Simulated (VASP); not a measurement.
# HfB (Fm-3m) in VASP: further runs

One crystal, HfB, is run at these levels: PBE; tasks: single point.

Program: VASP 6.6.1. These are calculated values, not measurements. Logs are shortened: lines on timing, memory, paths and dates and some standing lists are left out, and cuts for length are marked.

## (1) Starting point

It takes space group Fm-3m (No. 225, cubic). Conventional cell: a = 4.620 Å, b = 4.620 Å, c = 4.620 Å, α = 90.00°, β = 90.00°, γ = 90.00°. Hf (site symmetry m-3m) is surrounded by 6 B at 2.31 Å. B (site symmetry m-3m) is surrounded by 6 Hf at 2.31 Å.

## (2) Single point, PBE

INCAR

```
PREC     = Accurate       # precision mode
ENCUT    = 520            # plane-wave cutoff, eV
EDIFF    = 1E-7           # SCF threshold, eV
ISMEAR   = 0              # smearing method
SIGMA    = 0.1            # smearing width, eV
LREAL    = F              # projectors in reciprocal space
LASPH    = T              # aspherical terms in the spheres
NELM     = 100            # most SCF steps
ALGO     = Fast           # electronic algorithm
ISIF     = 2              # what is computed and relaxed
LWAVE    = F              # write WAVECAR
LCHARG   = F              # write CHGCAR
GGA      = PE             # functional
NBANDS   = 14             # bands
```

KPOINTS

```
Automatic mesh
0
Gamma
  6 6 6
```

POSCAR

```
HfB
1.0
    0.0000000000      2.3100000000      2.3100000000
    2.3100000000      0.0000000000      2.3100000000
    2.3100000000      2.3100000000      0.0000000000
Hf B
1 1
Direct
    0.5000000000      0.5000000000      0.5000000000
    0.0000000000      0.0000000000      0.0000000000
```

Potentials or basis: VASP PAW PBE potentials, release 64 (Hf_pv, B).

Started as:

```console
$ cat potpaw_PBE.64/Hf_pv/POTCAR potpaw_PBE.64/B/POTCAR > POTCAR
$ mpirun -np 1 vasp_std > vasp.out
```

OUTCAR:

```text
PREC = Accurate
   ENCUT = 520
   EDIFF = 1E-7
   ISMEAR = 0
   LREAL = F
   LASPH = T
   NELM = 100
   ISIF = 2
   GGA = PE

 ion  position               nearest neighbor table
   1  0.500  0.500  0.500-   2 2.31   2 2.31   2 2.31   2 2.31   2 2.31   2 2.31
   2  0.000  0.000  0.000-   1 2.31   1 2.31   1 2.31   1 2.31   1 2.31   1 2.31

  LATTYP: Found a face centered cubic cell.
 ALAT       =     4.6200000000

  Lattice vectors:

 A1 = (   0.0000000000,   2.3100000000,   2.3100000000)
 A2 = (   2.3100000000,   0.0000000000,   2.3100000000)
 A3 = (   2.3100000000,   2.3100000000,   0.0000000000)

Analysis of symmetry for initial positions (statically):
=====================================================================
 Subroutine PRICEL returns:
 Original cell was already a primitive cell.

 Routine SETGRP: Setting up the symmetry group for a
 face centered cubic supercell.

 Subroutine GETGRP returns: Found 48 space group operations
 (whereof 48 operations were pure point group operations)
 out of a pool of 48 trial point group operations.

The static configuration has the point symmetry O_h .

Analysis of symmetry for dynamics (positions and initial velocities):
=====================================================================
 Subroutine PRICEL returns:
 Original cell was already a primitive cell.

 Routine SETGRP: Setting up the symmetry group for a
 face centered cubic supercell.

 Subroutine GETGRP returns: Found 48 space group operations
 (whereof 48 operations were pure point group operations)
 out of a pool of 48 trial point group operations.

The dynamic configuration has the point symmetry O_h .

 Subroutine INISYM returns: Found 48 space group operations
 (whereof 48 operations are pure point group operations),
 and found     1 'primitive' translations

----------------------------------------------------------------------------------------

                                     Primitive cell

  volume of cell :      24.6528

  direct lattice vectors                    reciprocal lattice vectors
     0.000000000  2.310000000  2.310000000    -0.216450216  0.216450216  0.216450216
     2.310000000  0.000000000  2.310000000     0.216450216 -0.216450216  0.216450216
     2.310000000  2.310000000  0.000000000     0.216450216  0.216450216 -0.216450216

  length of vectors
     3.266833329  3.266833329  3.266833329     0.374902772  0.374902772  0.374902772

  position of ions in fractional coordinates (direct lattice)
     0.500000000  0.500000000  0.500000000
     0.000000000  0.000000000  0.000000000

  ion indices of the primitive-cell ions
   primitive index   ion index
                 1           1
                 2           2

----------------------------------------------------------------------------------------

 KPOINTS: Automatic mesh

Automatic generation of k-mesh.
 Grid dimensions read from file:
 generate k-points for:    6    6    6

 Generating k-lattice:

  Cartesian coordinates                     Fractional coordinates (reciprocal lattice)
    -0.036075036  0.036075036  0.036075036     0.166666667  0.000000000  0.000000000
     0.036075036 -0.036075036  0.036075036     0.000000000  0.166666667  0.000000000
     0.036075036  0.036075036 -0.036075036     0.000000000  0.000000000  0.166666667

  Length of vectors
     0.062483795  0.062483795  0.062483795

  Shift w.r.t. Gamma in fractional coordinates (k-lattice)
     0.000000000  0.000000000  0.000000000

 Subroutine IBZKPT returns following result:
 ===========================================

 Found     16 irreducible k-points:

 Following reciprocal coordinates:
            Coordinates               Weight
  0.000000  0.000000  0.000000      1.000000
  0.166667  0.000000  0.000000      8.000000
  0.333333  0.000000  0.000000      8.000000
  0.500000  0.000000  0.000000      4.000000
  0.166667  0.166667  0.000000      6.000000
  0.333333  0.166667  0.000000     24.000000
[... 8 lines left out ...]
 -0.333333  0.333333  0.166667     24.000000
 -0.333333  0.500000  0.166667     12.000000
   k-points           NKPTS =     16   k-points in BZ     NKDIM =     16   number of bands    NBANDS=     14
   number of dos      NEDOS =    301   number of ions     NIONS =      2
   total plane-waves  NPLWV =  13824
   dimension x,y,z NGX =    24 NGY =   24 NGZ =   24
   dimension x,y,z NGXF=    48 NGYF=   48 NGZF=   48
   ions per type =               1   1
   NGX,Y,Z   is equivalent  to a cutoff of  12.21, 12.21, 12.21 a.u.
   NGXF,Y,Z  is equivalent  to a cutoff of  24.43, 24.43, 24.43 a.u.
 SYSTEM =  unknown system
   PREC   = accura    normal or accurate (medium, high low for compatibility)
   ISTART =      0    job   : 0-new  1-cont  2-samecut
   ICHARG =      2    charge: 1-file 2-atom 10-const
   ISPIN  =      1    spin polarized calculation?
   LNONCOLLINEAR =      F non collinear calculations
   LSORBIT =      F    spin-orbit coupling
   LASPH  =      T    aspherical Exc in radial PAW
   ENCUT  =  520.0 eV  38.22 Ry    6.18 a.u.   6.07  6.07  6.07*2*pi/ulx,y,z
   NELM   =    100;   NELMIN=  2; NELMDL= -5     # of ELM steps
   EDIFF  = 0.1E-06   stopping-criterion for ELM
   LREAL  =      F    real-space projection
   EDIFFG = 0.1E-05   stopping-criterion for IOM
   NSW    =      0    number of steps for IOM
   IBRION =     -1    ionic relax: 0-MD 1-quasi-New 2-CG
   NFREE  =      0    steps in history (QN), initial steepest desc. (CG)
   ISIF   =      2    stress and relaxation
   ISYM   =      2    0-nonsym 1-usesym 2-fastsym
   POTIM  = 0.5000    time-step for ionic-motion
   TEBEG  =    0.0;   TEEND  =   0.0 temperature during run
   PSTRESS=    0.0 pullay stress
   NELECT =      13.0000    total number of electrons
   NUPDOWN=      -1.0000    fix difference up-down
   EMIN   =  10.00;   EMAX   =-10.00  energy-range for DOS
   EFERMI =   0.00;   METHOD = LEGACY
   ISMEAR =     0;   SIGMA  =   0.10  broadening in eV -4-tet -1-fermi 0-gaus
   EFERMI_NEDOS =   21; number of points for ismear=-14 and -15
   IALGO  =     68    algorithm
   IMIX   =      4    mixing-type and parameters
     AMIX     =   0.40;   BMIX     =  1.00
     AMIX_MAG =   1.60;   BMIX_MAG =  1.00
  volume/ion in A,a.u.               =      12.33        83.18
  Fermi-wavevector in a.u.,A,eV,Ry     =   1.322617  2.499383 23.800871  1.749315
  Thomas-Fermi vector in A             =   2.452285
   LORBIT       =      0    0 simple, 1 ext, 2 COOP (PROOUT), +10 PAW based schemes
   GGA     = PE    functional components
   LHFCALC =     F    Hartree Fock is set to
   AEXX    =    0.0000 exact exchange contribution
   IVDW    =     0    specifies the selected vdW correction
   LEPSILON=     F    determine dielectric tensor
   LRPA    =     F    only Hartree local field effects (RPA)
 non-spin polarized calculation
 RMM-DIIS sequential band-by-band and
 Gauss-broadening in eV      SIGMA  =   0.10
  energy-cutoff  :      520.00
  volume of cell :       24.65
 maximum number of plane-waves:       680
   NGX = 13   NGY = 13   NGZ = 13

 number of electron      13.0000002 magnetization

 Free energy of the ion-electron system (eV)
  ---------------------------------------------------
  ext. energy  EPLUGINS =         0.00000000
  ---------------------------------------------------
  free energy    TOTEN  =       -17.17367486 eV

  energy without entropy =      -17.16486311  energy(sigma->0) =      -17.16926899

 E-fermi :   4.9121     XC(G=0): -12.3041

 val. band max:        4.8955109026   @ k =   0.5000   0.3333   0.1667
 cond. band min:       5.4074522103   @ k =   0.1667   0.0000   0.0000
 fundamental gap:      0.5119413077
 Fermi energy:         4.9120827492

 k-point     1 :       0.0000    0.0000    0.0000
  band No.  band energies     occupation
      1     -23.1768      2.00000
      2     -23.1768      2.00000
      3     -23.1768      2.00000
      4      -4.4480      2.00000
      5       7.3260      0.00000
      6       7.3260      0.00000
      7       7.3260      0.00000
      8       9.0821      0.00000
      9       9.0821      0.00000
     10       9.0821      0.00000
     11       9.3507      0.00000
     12       9.3507      0.00000
     13      16.8036      0.00000
     14      18.1370      0.00000

 k-point     2 :       0.1667    0.0000    0.0000
  band No.  band energies     occupation
      1     -23.3695      2.00000
      2     -23.1964      2.00000
      3     -23.1964      2.00000
      4      -3.6715      2.00000
      5       5.4075      0.00000
      6       6.0885      0.00000
      7       6.0885      0.00000
      8       8.3562      0.00000
      9       8.3562      0.00000
     10       9.8869      0.00000
     11      12.9034      0.00000
     12      12.9034      0.00000
     13      18.6277      0.00000
     14      18.8931      0.00000

 k-point     3 :       0.3333    0.0000    0.0000
  band No.  band energies     occupation
      1     -23.7342      2.00000
      2     -23.2353      2.00000
      3     -23.2353      2.00000
      4      -1.7535      2.00000
      5       2.9211      2.00000
      6       4.3536      2.00000
      7       4.3536      2.00000
      8      10.1937      0.00000
      9      10.1937      0.00000
     10      10.8407      0.00000
     11      16.9657      0.00000
     12      16.9657      0.00000
     13      17.0058      0.00000
     14      21.9687      0.00000
[... 188 lines left out ...]
 k-point    15 :      -0.3333    0.3333    0.1667
  band No.  band energies     occupation
      1     -23.7373      2.00000
      2     -23.5479      2.00000
      3     -23.3661      2.00000
      4      -0.2157      2.00000
      5       2.1833      2.00000
      6       3.8892      2.00000
      7       4.5523      2.00000
      8      10.2560      0.00000
      9      10.6265      0.00000
     10      12.7785      0.00000
     11      15.1832      0.00000
     12      16.6984      0.00000
     13      19.0987      0.00000
     14      21.8592      0.00000

 k-point    16 :      -0.3333    0.5000    0.1667
  band No.  band energies     occupation
      1     -23.7427      2.00000
      2     -23.5399      2.00000
      3     -23.4403      2.00000
      4      -0.8822      2.00000
      5       3.8032      2.00000
      6       3.9604      2.00000
      7       4.6054      1.99999
      8       9.1472      0.00000
      9      12.0195      0.00000
     10      12.9923      0.00000
     11      13.0506      0.00000
     12      15.9726      0.00000
     13      20.3626      0.00000
     14      20.8285      0.00000

------------------------ aborting loop because EDIFF is reached ----------------------------------------

  FORCE on cell =-STRESS in cart. coord.  units (eV):
  Direction    XX          YY          ZZ          XY          YZ          ZX
  --------------------------------------------------------------------------------------
  -------------------------------------------------------------------------------------
  Total        4.7274416      4.7274416      4.7274416      0.0000000      0.0000000      0.0000000
  in kB      307.2350923    307.2350923    307.2350923      0.0000000      0.0000000      0.0000000
  external PRESSURE =     307.2350923 kB  Pullay stress =       0.0000000 kB

 VOLUME and BASIS-vectors are now :
 -----------------------------------------------------------------------------
  energy-cutoff  :      520.00
  volume of cell :       24.65
      direct lattice vectors                 reciprocal lattice vectors
     0.000000000  2.310000000  2.310000000    -0.216450216  0.216450216  0.216450216
     2.310000000  0.000000000  2.310000000     0.216450216 -0.216450216  0.216450216
     2.310000000  2.310000000  0.000000000     0.216450216  0.216450216 -0.216450216

 POSITION                                       TOTAL-FORCE (eV/Angst)
 -----------------------------------------------------------------------------------
      2.31000      2.31000      2.31000         0.000000      0.000000      0.000000
      0.00000      0.00000      0.00000        -0.000000     -0.000000     -0.000000
 -----------------------------------------------------------------------------------
    total drift:                                0.000000     -0.000000      0.000000

  FREE ENERGIE OF THE ION-ELECTRON SYSTEM (eV)
  ---------------------------------------------------
  free  energy   TOTEN  =       -17.1736748636 eV

  energy  without entropy=      -17.1648631088  energy(sigma->0) =      -17.16926899
```

It took 4.3 s on 1 thread of Intel Xeon Platinum 8488C (Sapphire Rapids), shared host; peak memory 0.13 GiB.

Results:

```
Free energy            : -17.1737 eV
Pressure               : 30.7 GPa
Band gap on the k mesh : none (metal or under the smearing width)
```

Levels at points of the mesh, in eV from the Fermi level:
| k point | band 3 | band 4 | band 5 | band 6 | band 7 | band 8 | band 9 | band 10 | band 11 | band 12 |
| --- | --- | --- | --- | --- | --- | --- | --- | --- | --- | --- |
| (0.00, 0.00, 0.00) | -28.09 | -9.36 | 2.41 | 2.41 | 2.41 | 4.17 | 4.17 | 4.17 | 4.44 | 4.44 |
| (0.50, 0.00, 0.00) | -28.17 | -4.81 | -3.85 | -1.16 | -1.16 | 6.75 | 6.75 | 7.81 | 8.67 | 14.23 |
| (0.50, 0.50, 0.00) | -28.35 | -6.53 | -0.89 | -0.69 | 2.59 | 2.59 | 6.47 | 8.13 | 8.13 | 9.65 |

Caveat: the k mesh is coarse (spacing up to 0.39 Å⁻¹), so the values aren't converged; the pressure on the cell as given is tens of GPa. Spin-orbit coupling is left out, which matters for the levels of Hf.

## (3) Single point, PBE

INCAR

```
  ALGO = Fast
  EDIFF = 1E-6
  ENCUT = 520
  GGA = PE
  ISIF = 2
  ISMEAR = -1
  LASPH = T
  LCHARG = F
  LREAL = F
  LWAVE = F
  NBANDS = 14
  NELM = 100
  PREC = Accurate
  SIGMA = 0.1
```

KPOINTS

```
k-points
0
Gamma
  6 6 6
```

POSCAR is that of step 2.

Potentials or basis: VASP PAW PBE potentials, release 64 (Hf_pv, B).

Started as:

```console
$ cat potpaw_PBE.64/Hf_pv/POTCAR potpaw_PBE.64/B/POTCAR > POTCAR
$ mpirun -np 1 vasp_std > vasp.out
```

Wall time 4 s (1 thread of Intel Xeon Platinum 8488C (Sapphire Rapids), shared host); peak memory 0.13 GiB.

The run converged. Its results:

* Free energy: -17.1905 eV
* Pressure: 30.9 GPa
* Band gap on the k mesh: none (metal or under the smearing width)

Levels at points of the mesh, in eV from the Fermi level:
| k point | band 5 | band 6 | band 7 | band 8 | band 9 | band 10 |
| --- | --- | --- | --- | --- | --- | --- |
| (0.00, 0.00, 0.00) | 2.33 | 2.33 | 2.33 | 4.09 | 4.09 | 4.09 |
| (0.50, 0.00, 0.00) | -3.93 | -1.24 | -1.24 | 6.67 | 6.67 | 7.72 |
| (0.50, 0.50, 0.00) | -0.98 | -0.78 | 2.50 | 2.50 | 6.38 | 8.04 |

Caveat: the k mesh is coarse (spacing up to 0.39 Å⁻¹), so the values aren't converged; the pressure on the cell as given is tens of GPa. The run has no spin-orbit coupling, so splittings on Hf are missing.
